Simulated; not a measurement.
# LuAl2Ge2

The computed numbers are results of r²SCAN, scalar-relativistic (no spin polarisation) in a plane-wave PAW code at 500 eV, Γ-centred 8×8×6 mesh, 0.05 eV Gaussian smearing; PAW files: the program's generated set soft_2.

```yaml
crystal:
  lattice:
    - [4.22352, 0.00000, 0.00000]
    - [-2.11176, 3.65767, 0.00000]
    - [0.00000, 0.00000, 6.46520]
  atoms:
    - { symbol: Lu, position: [0.00000, 0.00000, 0.00000] }
    - { symbol: Al, position: [0.33333, 0.66667, 0.64756] }
    - { symbol: Al, position: [0.66667, 0.33333, 0.35244] }
    - { symbol: Ge, position: [0.33333, 0.66667, 0.25292] }
    - { symbol: Ge, position: [0.66667, 0.33333, 0.74708] }
```

The chain of runs began from a cell as deposited in COD, expanded in volume.

The cell has space group P-3m1 (read at 0.01 Å). In it the stress is -0.01, -0.01, 0.01, 0.00, 0.00, 0.00 GPa and the largest force component 0.003 eV/Å. Each change below starts from this cell, without further relaxation. Stress is in GPa, positive in compression, in the order xx, yy, zz, yz, xz, xy; energies are counted from the cell above and are free energies with the smearing's entropy, which match forces and stress in a metal.

Question: What happens when atom 2 (Al) is moved by 0.05 Å along z?

Answer: The energy changes by 7.6 meV per cell, and the force on it along the shift is -0.293 eV/Å (−F/u = 5.85 eV/Å²). Stress: 0.21, 0.21, -0.49, 0.00, 0.00, 0.00.
```
atom  Fx (eV/Å)     Fy      Fz
 Lu1      0.000  0.000   0.062
 Al2      0.000  0.000  -0.293
 Al3      0.000  0.000   0.035
 Ge4      0.000  0.000   0.173
 Ge5      0.000  0.000   0.022
```
In a harmonic crystal the energy would rise by −½F·u = ½ × 5.85 × 0.05² eV = 7.3 meV, close to the run's value; the rest is anharmonic or numerical.

Question: What stress follows from an engineering strain of 2 % in yy, atoms carried along?

Answer: -1.26, -2.37, -0.92, -0.36, 0.00, 0.00 GPa; the energy changes by 15.2 meV per cell.
| atom | Fx (eV/Å) | Fy | Fz |
| --- | --- | --- | --- |
| Lu1 | 0.000 | 0.000 | 0.000 |
| Al2 | 0.000 | 0.114 | 0.040 |
| Al3 | 0.000 | -0.114 | -0.040 |
| Ge4 | 0.000 | 0.095 | 0.017 |
| Ge5 | 0.000 | -0.095 | -0.017 |
The change of the stress over the strain gives a clamped-atom stiffness of about 118 GPa for this component, a secant value that lies under the elastic constant in tension and over it in compression, by several per cent for each per cent of strain.
In a harmonic crystal the energy would rise by V(½Cε² − σ₀ε), with σ₀ the stress of the unstrained cell, = 14.8 meV, which matches.

Question: All atoms and the cell are disturbed at random:
```
CELL_PARAMETERS angstrom
4.26496 -0.03083 0.02723
-2.15918 3.66158 -0.02184
0.04168 -0.01453 6.35171
ATOMIC_POSITIONS crystal
Lu 0.99716 0.99914 0.99770
Al 0.34604 0.68367 0.64351
Al 0.65955 0.31910 0.36060
Ge 0.32341 0.66757 0.25000
Ge 0.67384 0.33051 0.74819
```
Give the energy change, the stress and the forces.

Answer: 101.6 meV per cell; stress -1.60, 2.24, 3.75, 1.15, -1.11, 0.96 GPa.
| atom | Fx (eV/Å) | Fy | Fz |
| --- | --- | --- | --- |
| Lu1 | 0.043 | 0.008 | 0.107 |
| Al2 | 0.160 | -0.592 | 0.238 |
| Al3 | -0.287 | 0.433 | -0.542 |
| Ge4 | 0.396 | -0.370 | -0.070 |
| Ge5 | -0.312 | 0.520 | 0.266 |

No spin–orbit coupling, a notable omission for heavy elements. The cell is a metal with an odd number of electrons, and spin polarisation wasn't tried.

Cost: 4 timed runs behind this (r2SCAN single point; inputs of 5 atoms) took 9.7 to 31 s of wall time each, on 4 threads of Intel Xeon Platinum 8488C (Sapphire Rapids). Launch command: `dft run input.yaml --threads 4 --pin off --max-ram 8192MiB --backend cpu --events-out ev --progress --plain --runs-dir out`. The hosts were shared, so the times are rough. The program was a development build.
